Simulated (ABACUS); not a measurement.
# ZrH2 (Fm-3m) in ABACUS: a series of runs

Runs on ZrH2. Level: PBE. Tasks: equation of state.

All numbers are computed with ABACUS 3.10.1; they aren't measurements. Logs are shortened: lines on timing, memory, paths and dates and some standing lists are left out, and cuts for length are marked.

## (1) The structure

The structure is cubic, space group Fm-3m (No. 225). Conventional cell: a = 4.818 Å, b = 4.818 Å, c = 4.818 Å, α = 90.00°, β = 90.00°, γ = 90.00°. Zr (site symmetry m-3m) is surrounded by 8 H at 2.09 Å. H (site symmetry -43m) has 4 Zr at 2.09 Å as nearest neighbours.

The cell is a database's computed one.

## (2) Equation of state, PBE, 8.76 Å³/atom (volume scaled by 0.94)

File INPUT:

```
INPUT_PARAMETERS
suffix              ZrH2
calculation         scf
basis_type          lcao
pseudo_dir          ./
orbital_dir         ./
symmetry            1
dft_functional      pbe
ecutwfc             100
pseudo_rcut         10
nspin               1
nbands              11
ks_solver           genelpa
smearing_method     fd
smearing_sigma      0.00367493
scf_thr             1e-07
scf_nmax            100
mixing_type         broyden
mixing_beta         0.7
cal_force           1
cal_stress          1
out_mul             1
```

File STRU:

```
ATOMIC_SPECIES
Zr 91.2240 Zr.upf
H 1.0080 H.upf

NUMERICAL_ORBITAL
Zr_confined-atom_8au_4s3p3d1f.orb
H_confined-atom_6au_3s2p.orb

LATTICE_CONSTANT
1.8897261246

LATTICE_VECTORS
0.0000000000 2.3600433428 2.3600433428
2.3600433428 0.0000000000 2.3600433428
2.3600433428 2.3600433428 0.0000000000

ATOMIC_POSITIONS
Direct

Zr
0.0
1
0.0000000000 0.0000000000 0.0000000000 1 1 1

H
0.0
2
0.2500000000 0.2500000000 0.2500000000 1 1 1
0.7500000000 0.7500000000 0.7500000000 1 1 1
```

File KPT:

```
K_POINTS
0
Gamma
10 10 10 0 0 0
```

Potentials or basis: PseudoDojo NC SR 0.4.1 PBE standard, TZDP LCAO (the cutoffs set its grid).

Launch:

```bash
> OMP_NUM_THREADS=1 mpirun -np 4 abacus > log
```

running log:

```text
ABACUS v3.10.1

               Atomic-orbital Based Ab-initio Computation at UStc

 ------------------------------------------------------------------------------------

 READING GENERAL INFORMATION
                           global_out_dir = OUT.ZrH2/
                           global_in_card = INPUT
                               pseudo_dir = ./
[... 8 lines left out ...]

 READING ATOM TYPE 1
                               atom label = Zr
                      L=0, number of zeta = 4
                      L=1, number of zeta = 3
                      L=2, number of zeta = 3
                      L=3, number of zeta = 1
             number of atom for this type = 1

 READING ATOM TYPE 2
                               atom label = H
                      L=0, number of zeta = 3
                      L=1, number of zeta = 2
             number of atom for this type = 2

                        TOTAL ATOM NUMBER = 3
DIRECT COORDINATES
    atom                   x                   y                   z     mag                  vx                  vy                  vz
taud_Zr1            0.0000000000        0.0000000000        0.0000000000  0.0000        0.0000000000        0.0000000000        0.0000000000
taud_H1            0.2500000000        0.2500000000        0.2500000000  0.0000        0.0000000000        0.0000000000        0.0000000000
taud_H2            0.7500000000        0.7500000000        0.7500000000  0.0000        0.0000000000        0.0000000000        0.0000000000

                          Volume (Bohr^3) = 177.413
                             Volume (A^3) = 26.2899

 Lattice vectors: (Cartesian coordinate: in unit of a_0)
                   +0            +2.36004            +2.36004
             +2.36004                  +0            +2.36004
             +2.36004            +2.36004                  +0
 Reciprocal vectors: (Cartesian coordinate: in unit of 2 pi/a_0)
            -0.211861           +0.211861           +0.211861
            +0.211861           -0.211861           +0.211861
            +0.211861           +0.211861           -0.211861
 The esolver type has been set to : ksdft_lcao

                PAO radial cut off (Bohr) = 10

 Read in pseudopotential file is Zr.upf
                     pseudopotential type = NC
          exchange-correlation functional = PBE
                 nonlocal core correction = 1
                        valence electrons = 12
                                     lmax = 2
                           number of zeta = 4
                     number of projectors = 6
                           L of projector = 0
[... 5 lines left out ...]
                PAO radial cut off (Bohr) = 10

 Read in pseudopotential file is H.upf
                     pseudopotential type = NC
          exchange-correlation functional = PBE
                 nonlocal core correction = 0
                        valence electrons = 1
                                     lmax = 1
                           number of zeta = 1
[... 187 lines left out ...]
                 big cell numbers in grid = [ 15, 15, 15 ]
             meshcell numbers in big cell = [ 3, 3, 3 ]
                        extended fft grid = [ 24, 24, 24 ]
                dimension of extened grid = [ 64, 64, 64 ]
                            UnitCellTotal = 125
              Atom number in sub-FFT-grid = 3
    Local orbitals number in sub-FFT-grid = 53
                                ParaV.nnr = 62011
                                 init_chg = atomic

 LCAO ALGORITHM --------------- ION=   1  ELEC=   1--------------------------------

 Density error is 0.0875519071553
----------------------------------------------------------
     Energy           Rydberg                 eV
----------------------------------------------------------
 E_KohnSham     -103.6718058572      -1410.5272816071
 E_Harris       -104.8780865443      -1426.9395723391
 E_Fermi        1.0327683216         14.0515338879
----------------------------------------------------------
[... 69 lines left out ...]
 Density error is 2.65194133215e-08
----------------------------------------------------------
     Energy           Rydberg                 eV
----------------------------------------------------------
 E_KohnSham     -103.6929030959      -1410.8143242662
 E_KS(sigma->0) -103.6924201607      -1410.8077535952
 E_Harris       -103.6929035512      -1410.8143304614
 E_band         -7.1118472066        -96.7616453157
 E_one_elec     -16.4670825672       -224.0461523502
 E_Hartree      14.0018540824        190.5049980850
 E_xc           -21.6203818272       -294.1603857850
 E_Ewald        -79.6063269135       -1083.0996428739
 E_entropy(-TS) -0.0009658705        -0.0131413420
 E_descf        0.0000000000         0.0000000000
 E_exx          0.0000000000         0.0000000000
 E_Fermi        1.0104338636         13.7476579975
----------------------------------------------------------

 charge density convergence is achieved
 final etot is -1410.8143243 eV
 EFERMI = 13.747657997 eV

 STATE ENERGY(eV) AND OCCUPATIONS    NSPIN == 1
 1/47 kpoint (Cartesian) = 0.0000 0.0000 0.0000 (736 pws)
       1       -35.4576     0.00200000
       2       -13.1640     0.00200000
       3       -13.1640     0.00200000
       4       -13.1640     0.00200000
       5        3.87539     0.00200000
       6        12.2814     0.00200000
       7        13.4011     0.00199805
       8        13.4011     0.00199805
       9        13.4011     0.00199805
      10        16.1710    1.78725e-24
      11        16.1710    1.78725e-24
[... 53 lines left out ...]
 6/47 kpoint (Cartesian) = 0.10593 0.10593 0.10593 (742 pws)
       1       -35.3589     0.00800000
       2       -13.9631     0.00800000
       3       -13.2616     0.00800000
       4       -13.2616     0.00800000
       5        6.01537     0.00800000
       6        9.25197     0.00800000
       7        13.5171     0.00792119
       8        13.5171     0.00792119
       9        17.6202    1.84875e-36
      10        17.6202    1.84875e-36
      11        18.4518    1.10514e-43

[... levels at 41 further k points ...]

 correction force for each atom along direction 1 is -3.63208e-14
 correction force for each atom along direction 2 is 6.41845e-14
 correction force for each atom along direction 3 is 6.23714e-15
------------------------------------------------------------------------------------------
 TOTAL-FORCE (eV/Angstrom)
------------------------------------------------------------------------------------------
                       Zr1         0.0000000000         0.0000000000         0.0000000000
                        H1         0.0000000000         0.0000000000         0.0000000000
                        H2         0.0000000000         0.0000000000         0.0000000000
------------------------------------------------------------------------------------------

----------------------------------------------------------------
 TOTAL-STRESS (KBAR)
----------------------------------------------------------------
        83.7951858677         0.0000000000         0.0000000000
         0.0000000000        83.7951858677         0.0000000000
        -0.0000000000         0.0000000000        83.7951858677
----------------------------------------------------------------
 TOTAL-PRESSURE: 83.795186 KBAR

 --------------------------------------------
 !FINAL_ETOT_IS -1410.8143242662229113 eV
 --------------------------------------------
```

mulliken.txt:

```text
 0
CALCULATE THE MULLIkEN ANALYSIS FOR EACH ATOM
 Total charge:	14
Decomposed Mulliken populations
0                             Zeta of Zr              Spin 1
[... 39 lines left out ...]

fz^3                                   0              0.0648
fxz^2                                  0              0.0113
fyz^2                                  0              0.0082
fzx^2-zy^2                             0              0.0006
fxyz                                   0              0.1033
fx^3-3*xy^2                            0              0.0192
f3yx^2-y^3                             0              0.0213
SUM OVER M                                            0.2287
SUM OVER M+Zeta                                       0.2287

SUM OVER M+Zeta+L                                    10.3599

Total Charge on atom:                 Zr             10.3599
[... 39 lines left out ...]
SUM OVER M+Zeta+L                                     1.8200

Total Charge on atom:                  H              1.8200
```

It took 14 s on 4 MPI ranks of AMD EPYC 7B13 (Zen 3), shared host; peak memory 0.48 GiB.

Results:

```
Free energy            : -1410.8143 eV
Pressure               : 8.4 GPa
Band gap on the k mesh : none (metal or under the smearing width)
Mulliken charges       : Zr +1.64; H -0.82 e
```

Caveat: the atomic orbitals were generated for these runs and aren't a published set; Mulliken charges move with the basis; the basis of atomic orbitals isn't converged, which shifts pressures, moduli and gaps.

## (3) Equation of state, PBE, 8.95 Å³/atom (volume scaled by 0.96)

INPUT is that of step 2.

Edit STRU of step 2 so:

```diff
@@ -12,5 +12,5 @@
 LATTICE_VECTORS
-0.0000000000 2.3600433428 2.3600433428
-2.3600433428 0.0000000000 2.3600433428
-2.3600433428 2.3600433428 0.0000000000
+0.0000000000 2.3766639139 2.3766639139
+2.3766639139 0.0000000000 2.3766639139
+2.3766639139 2.3766639139 0.0000000000
```

KPT is that of step 2.

Potentials or basis: PseudoDojo NC SR 0.4.1 PBE standard, TZDP LCAO (the cutoffs set its grid).

Launch:

```bash
> OMP_NUM_THREADS=1 mpirun -np 4 abacus > log
```

It took 12 s on 4 MPI ranks of AMD EPYC 7B13 (Zen 3), shared host; peak memory 0.48 GiB.

The run converged. Its results:

```yaml
Free_energy: -1410.8376 eV
Pressure: 5.0 GPa
Band_gap_on_the_k_mesh: none (metal or under the smearing width)
Mulliken_charges: Zr +1.60; H -0.80 e
```

Caveat: the atomic orbitals were generated for these runs and aren't a published set; Mulliken charges move with the basis; the basis of atomic orbitals isn't converged, which shifts pressures, moduli and gaps.

## (4) Equation of state, PBE, 9.14 Å³/atom (volume scaled by 0.98)

INPUT is that of step 3.

Edit STRU of step 3 so:

```diff
@@ -12,5 +12,5 @@
 LATTICE_VECTORS
-0.0000000000 2.3766639139 2.3766639139
-2.3766639139 0.0000000000 2.3766639139
-2.3766639139 2.3766639139 0.0000000000
+0.0000000000 2.3930552175 2.3930552175
+2.3930552175 0.0000000000 2.3930552175
+2.3930552175 2.3930552175 0.0000000000
```

KPT is that of step 3.

Launch:

```bash
> OMP_NUM_THREADS=1 mpirun -np 4 abacus > log
```

Wall time 12 s (4 MPI ranks of AMD EPYC 7B13 (Zen 3), shared host); peak memory 0.48 GiB.

It converged, with:

```yaml
Free_energy: -1410.8498 eV
Pressure: 2.0 GPa
Band_gap_on_the_k_mesh: none (metal or under the smearing width)
Mulliken_charges: Zr +1.57; H -0.78 e
```

Caveat: the atomic orbitals were generated for these runs and aren't a published set; Mulliken charges move with the basis; the basis of atomic orbitals isn't converged, which shifts pressures, moduli and gaps.

## (5) Equation of state, PBE, 9.32 Å³/atom

INPUT is that of step 4.

Edit STRU of step 4 so:

```diff
@@ -12,5 +12,5 @@
 LATTICE_VECTORS
-0.0000000000 2.3930552175 2.3930552175
-2.3930552175 0.0000000000 2.3930552175
-2.3930552175 2.3930552175 0.0000000000
+0.0000000000 2.4092250000 2.4092250000
+2.4092250000 0.0000000000 2.4092250000
+2.4092250000 2.4092250000 0.0000000000
```

KPT is that of step 4.

Launch:

```bash
> OMP_NUM_THREADS=1 mpirun -np 4 abacus > log
```

It took 11 s on 4 MPI ranks of AMD EPYC 7B13 (Zen 3), shared host; peak memory 0.48 GiB.

It converged, with:

| Item | Value |
| --- | --- |
| Free energy | -1410.8520 eV |
| Pressure | -0.7 GPa |
| Band gap on the k mesh | none (metal or under the smearing width) |
| Mulliken charges | Zr +1.53; H -0.76 e |

Caveat: the atomic orbitals were generated for these runs and aren't a published set; Mulliken charges move with the basis; the basis of atomic orbitals isn't converged, which shifts pressures, moduli and gaps.

## (6) Equation of state, PBE, 9.51 Å³/atom (volume scaled by 1.02)

INPUT is that of step 5.

Edit STRU of step 5 so:

```diff
@@ -12,5 +12,5 @@
 LATTICE_VECTORS
-0.0000000000 2.4092250000 2.4092250000
-2.4092250000 0.0000000000 2.4092250000
-2.4092250000 2.4092250000 0.0000000000
+0.0000000000 2.4251805974 2.4251805974
+2.4251805974 0.0000000000 2.4251805974
+2.4251805974 2.4251805974 0.0000000000
```

KPT is that of step 5.

Potentials or basis: PseudoDojo NC SR 0.4.1 PBE standard, TZDP LCAO (the cutoffs set its grid).

Launch:

```bash
> OMP_NUM_THREADS=1 mpirun -np 4 abacus > log
```

It took 11 s on 4 MPI ranks of AMD EPYC 7B13 (Zen 3), shared host; peak memory 0.48 GiB.

The run converged. Its results:

- Free energy: -1410.8451 eV
- Pressure: -3.2 GPa
- Band gap on the k mesh: none (metal or under the smearing width)
- Mulliken charges: Zr +1.49; H -0.74 e

Caveat: the atomic orbitals were generated for these runs and aren't a published set; Mulliken charges move with the basis; the basis of atomic orbitals isn't converged, which shifts pressures, moduli and gaps.

## (7) Equation of state, PBE, 9.70 Å³/atom (volume scaled by 1.04)

INPUT is that of step 6.

Edit STRU of step 6 so:

```diff
@@ -12,5 +12,5 @@
 LATTICE_VECTORS
-0.0000000000 2.4251805974 2.4251805974
-2.4251805974 0.0000000000 2.4251805974
-2.4251805974 2.4251805974 0.0000000000
+0.0000000000 2.4409289647 2.4409289647
+2.4409289647 0.0000000000 2.4409289647
+2.4409289647 2.4409289647 0.0000000000
```

KPT is that of step 6.

Launch:

```bash
> OMP_NUM_THREADS=1 mpirun -np 4 abacus > log
```

It took 11 s on 4 MPI ranks of AMD EPYC 7B13 (Zen 3), shared host; peak memory 0.48 GiB.

It converged, with:

```
Free energy            : -1410.8300 eV
Pressure               : -5.4 GPa
Band gap on the k mesh : none (metal or under the smearing width)
Mulliken charges       : Zr +1.45; H -0.72 e
```

Caveat: the atomic orbitals were generated for these runs and aren't a published set; Mulliken charges move with the basis; the basis of atomic orbitals isn't converged, which shifts pressures, moduli and gaps.

## (8) Equation of state, PBE, 9.88 Å³/atom (volume scaled by 1.06)

INPUT is that of step 7.

Edit STRU of step 7 so:

```diff
@@ -12,5 +12,5 @@
 LATTICE_VECTORS
-0.0000000000 2.4409289647 2.4409289647
-2.4409289647 0.0000000000 2.4409289647
-2.4409289647 2.4409289647 0.0000000000
+0.0000000000 2.4564767021 2.4564767021
+2.4564767021 0.0000000000 2.4564767021
+2.4564767021 2.4564767021 0.0000000000
```

KPT is that of step 7.

Launch:

```bash
> OMP_NUM_THREADS=1 mpirun -np 4 abacus > log
```

Run time: 11 s. Hardware: 4 MPI ranks of AMD EPYC 7B13 (Zen 3), shared host; peak memory 0.48 GiB.

The run converged. Its results:

* Free energy: -1410.8076 eV
* Pressure: -7.4 GPa
* Band gap on the k mesh: none (metal or under the smearing width)
* Mulliken charges: Zr +1.41; H -0.71 e

Caveat: the atomic orbitals were generated for these runs and aren't a published set; Mulliken charges move with the basis; the basis of atomic orbitals isn't converged, which shifts pressures, moduli and gaps.

## (9) Equation of state, PBE

Potentials or basis: PseudoDojo NC SR 0.4.1 PBE standard, TZDP LCAO (the cutoffs set its grid).

This step only gathers the single runs of the series.

What came out:

- Equilibrium volume: 9.27 Å³/atom
- Bulk modulus: 132 GPa
- Pressure derivative of the bulk modulus: 4.2

Energy against volume, from the lowest point:
| volume (Å³/atom) | energy (meV/atom) |
| --- | --- |
| 8.763 | 12.56 |
| 8.950 | 4.79 |
| 9.136 | 0.72 |
| 9.323 | 0.00 |
| 9.509 | 2.31 |
| 9.696 | 7.32 |
| 9.882 | 14.79 |

Caveat: the atomic orbitals were generated for these runs and aren't a published set; the basis of atomic orbitals isn't converged, which shifts pressures, moduli and gaps.
